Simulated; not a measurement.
Level of theory: DFT PBE, scalar-relativistic, plane waves, PAW.

Structure of Sn4P3:

```
Sn P
1.0
     2.00549    1.15787   12.01121
    -2.00549    1.15787   12.01121
     0.00000   -2.31574   12.01121
Sn P
4 3
Direct
  0.71015 0.71015 0.71015
  0.28985 0.28985 0.28985
  0.86698 0.86698 0.86698
  0.13302 0.13302 0.13302
  0.00000 0.00000 0.00000
  0.57142 0.57142 0.57142
  0.42858 0.42858 0.42858
```

Plane waves to 420 eV, a k mesh through Γ of 12×12×12 on the computed 7-atom cell and Gaussian smearing (0.10 eV); no spin polarisation.

Levels along Γ–T–H2 | H0–L–Γ–S0 | S2–F–Γ, in eV from the Fermi level, sorted by energy at each point. Points in fractions of the primitive reciprocal vectors: Γ (0.000 0.000 0.000), T (0.500 0.500 0.500), H2 (0.827 0.173 0.500), H0 (0.500 -0.173 0.173), L (0.500 0.000 0.000), S0 (0.336 -0.336 0.000), S2 (0.664 0.000 0.336), F (0.500 0.000 0.500).
```csv
point,"k (1/Å, with 2π)",band 32,band 33,band 34,band 35,band 36,band 37,band 38
Γ,0.000,-1.17,-1.17,-0.12,-0.02,0.67,1.36,1.36
-,0.037,-1.17,-1.17,-0.24,0.09,0.67,1.37,1.37
-,0.075,-1.18,-1.18,-0.42,0.21,0.68,1.39,1.39
-,0.112,-1.18,-1.18,-0.61,0.31,0.68,1.42,1.42
-,0.149,-1.18,-1.18,-0.81,0.39,0.68,1.46,1.46
-,0.187,-1.18,-1.18,-1.00,0.45,0.69,1.50,1.50
-,0.224,-1.18,-1.18,-1.14,0.48,0.69,1.54,1.54
T,0.262,-1.20,-1.18,-1.18,0.49,0.69,1.56,1.56
-,0.408,-1.34,-1.14,-0.77,0.67,0.78,1.26,1.39
-,0.554,-1.76,-1.03,-0.09,0.04,0.18,1.70,1.72
-,0.701,-2.29,-1.04,-0.39,-0.32,0.17,1.19,1.45
-,0.847,-2.94,-1.49,-0.94,-0.66,-0.48,1.15,1.72
-,0.994,-2.86,-2.16,-1.58,-1.18,-1.09,1.66,2.20
-,1.140,-2.98,-2.14,-2.02,-1.58,-1.47,1.79,1.84
H2,1.286,-3.33,-2.40,-2.17,-1.17,-1.08,1.16,1.24
H0,1.286,-3.33,-2.40,-2.17,-1.17,-1.08,1.16,1.24
-,1.364,-3.53,-2.62,-2.32,-0.86,-0.75,0.96,1.03
-,1.441,-3.11,-2.80,-2.37,-0.73,-0.62,1.02,1.05
-,1.519,-2.96,-2.94,-2.07,-0.88,-0.77,1.35,1.38
-,1.596,-3.08,-2.98,-1.50,-1.21,-1.09,1.75,1.83
-,1.673,-3.03,-2.60,-1.62,-1.54,-0.79,1.16,1.82
-,1.751,-3.01,-2.15,-2.00,-1.98,-0.14,0.55,1.42
L,1.828,-2.79,-2.31,-2.24,-1.86,0.27,0.28,1.08
-,1.958,-2.74,-2.15,-1.99,-1.82,0.23,0.37,1.14
-,2.088,-2.59,-1.74,-1.71,-1.47,0.30,0.56,1.00
-,2.217,-2.34,-1.55,-1.44,-1.22,0.73,0.91,1.09
-,2.347,-1.71,-1.41,-1.36,-0.64,0.74,1.35,1.82
-,2.477,-1.67,-1.21,-0.34,0.10,0.57,1.83,1.97
-,2.607,-1.35,-1.15,0.20,0.33,0.67,1.26,1.56
Γ,2.737,-1.17,-1.17,-0.12,-0.02,0.67,1.36,1.36
-,2.887,-1.37,-1.29,0.35,0.35,0.69,1.07,1.74
-,3.038,-1.71,-1.68,0.02,0.03,0.42,1.32,1.76
-,3.188,-2.04,-1.83,-0.80,-0.75,0.17,1.52,2.22
-,3.339,-2.08,-1.92,-1.43,-0.98,0.01,1.40,1.47
-,3.490,-2.68,-2.52,-1.40,-0.58,-0.23,0.72,0.81
-,3.640,-3.33,-3.10,-1.61,-0.75,-0.54,0.92,0.98
S0,3.791,-3.19,-2.56,-2.06,-1.35,-0.82,0.81,1.77
S2,3.791,-3.19,-2.56,-2.06,-1.35,-0.82,0.81,1.77
-,3.864,-2.81,-2.23,-2.06,-1.65,-0.90,0.63,2.27
-,3.937,-2.67,-2.18,-1.98,-1.50,-0.88,0.46,2.03
-,4.010,-2.77,-2.27,-1.98,-0.97,-0.69,0.32,1.43
-,4.083,-2.89,-2.56,-1.90,-0.54,-0.36,0.22,0.90
-,4.157,-2.96,-2.80,-1.90,-0.49,-0.32,0.16,0.82
-,4.230,-2.73,-2.42,-1.95,-0.84,-0.66,0.10,1.28
F,4.303,-2.49,-2.13,-2.00,-1.10,-0.85,0.08,1.73
-,4.435,-2.47,-2.10,-2.07,-1.30,-0.65,0.35,1.67
-,4.566,-2.34,-2.24,-1.89,-1.57,-0.28,0.97,1.61
-,4.698,-2.22,-1.82,-1.64,-1.58,0.22,1.45,1.62
-,4.830,-1.96,-1.38,-1.27,-0.80,0.82,1.34,1.71
-,4.961,-1.69,-1.19,-0.33,0.06,0.94,1.50,1.83
-,5.093,-1.37,-1.14,0.20,0.36,0.63,1.28,1.60
Γ,5.224,-1.17,-1.17,-0.12,-0.02,0.67,1.36,1.36
```

Cost: 1 run of about 7.6 core-minutes, on Arm Neoverse V1 (shared hosts).